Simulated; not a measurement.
CsHgCl3 under strain

Level of theory: DFT PBEsol, scalar-relativistic, plane waves, PAW. (420 eV cutoff, 8×8×8 k-mesh, Gaussian smearing of 0.10 eV, no spin polarisation)

Starting point, cell and atoms relaxed:

```
Cs Hg Cl
1.0
     5.26939    0.00000    0.00000
     0.00000    5.26939    0.00000
     0.00000    0.00000    5.26939
Cs Hg Cl
1 1 3
Cartesian
  0.0000 0.0000 0.0000
  2.6347 2.6347 2.6347
  0.0000 2.6347 2.6347
  2.6347 0.0000 2.6347
  2.6347 2.6347 0.0000
```

Deformation: all cell vectors scaled alike, the atoms relaxed, all within the symmetry that the strain leaves. Energies are extrapolated to zero smearing.

Spin–orbit coupling is left out, which can shift energies with elements as heavy as these.

| strain (%) | ΔE (meV/atom) | a (Å) | b (Å) | c (Å) |
| --- | --- | --- | --- | --- |
| -4.5 | 68.7 | 5.032 | 5.032 | 5.032 |
| -3.0 | 28.5 | 5.111 | 5.111 | 5.111 |
| -1.5 | 6.6 | 5.190 | 5.190 | 5.190 |
| +0.0 | 0.0 | 5.269 | 5.269 | 5.269 |
| +1.5 | 6.1 | 5.348 | 5.348 | 5.348 |
| +3.0 | 22.6 | 5.427 | 5.427 | 5.427 |
| +4.5 | 47.7 | 5.507 | 5.507 | 5.507 |

Task: What stiffness (1/V) d²E/dε² at zero strain does a cubic fit over all points give?

Result: A cubic fit gives (1/V) d²E/dε² = 315 GPa at zero strain (nine times the bulk modulus at fixed shape).

Symmetry holds off the tilts and polar distortions that many cubic perovskites undergo.

Timing: 7 of the runs behind this (PBEsol single point; inputs of 5 atoms) took 10 to 12 s of wall time each (median 11 s), on one thread of Arm Neoverse V1. Launch command: `dft run input.yaml --threads 1 --pin off --max-ram 2560MiB --backend cpu --events-out ev --progress --plain --runs-dir out`. The hosts were shared with other jobs. The program was a development build.
